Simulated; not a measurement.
A crystal relaxed with r2SCAN in a PAW code has space group C2/c (No. 15) and a = 9.354 Å, b = 4.786 Å, c = 9.071 Å, β = 118.3°.

| atom | site | x | y | z |
| --- | --- | --- | --- | --- |
| Ba | 4e | 0.0000 | 0.1432 | 0.7500 |
| Xx | 8f | 0.6614 | 0.8531 | 0.5211 |

With r2SCAN the valence top lies at L₂ and the conduction bottom at Y₂, 1.95 eV higher; the smallest vertical gap, at L₂, is 1.99 eV. A second conduction valley, at L₂, lies only 32 meV higher, so their order isn't settled. The HSE06 gap is indirect, 2.73 eV (L₂ to Y₂), below the direct gap of 2.75 eV at L₂. A second conduction valley, at L₂, lies only 27 meV higher, so their order isn't settled. With PBE the valence top lies at L₂ and the conduction bottom at Y₂, 1.63 eV higher; the smallest vertical gap, at L₂, is 1.67 eV. A second conduction valley, at L₂, lies only 34 meV higher, so their order isn't settled. Meshes: r2SCAN 6×6×4, HSE06 4×4×2, PBE 6×6×4.

Question: Which element is Xx?
A. O
B. Se
C. S
D. Te

Answer: C. Xx is S: a 6-atom cell of BaS2 started from a crystallographic database. Ba is surrounded by 8 S at 3.17–3.26 Å; S is surrounded by 1 S at 2.11 Å and 4 Ba at 3.17–3.26 Å.

The values are computed, spin-unpolarised, and not measurements.

Spin-orbit coupling is left out.

The meshes of the hybrids are coarse, so their gaps aren't converged to the digits shown.

Cost: 7 timed runs behind this (inputs of 6 atoms) took 14 to 99 s of wall time each (median 51 s), on one thread of AMD EPYC 7R13 (Zen 3), plus one NVIDIA H100 GPU for 2 of the runs. Among them: PBE band structure, 19 s on one thread; HSE06 single point, 99 s on one NVIDIA H100 GPU, with one thread. The times give a sense of scale, and aren't a controlled comparison. The hosts were shared with other jobs. The program was a development build.
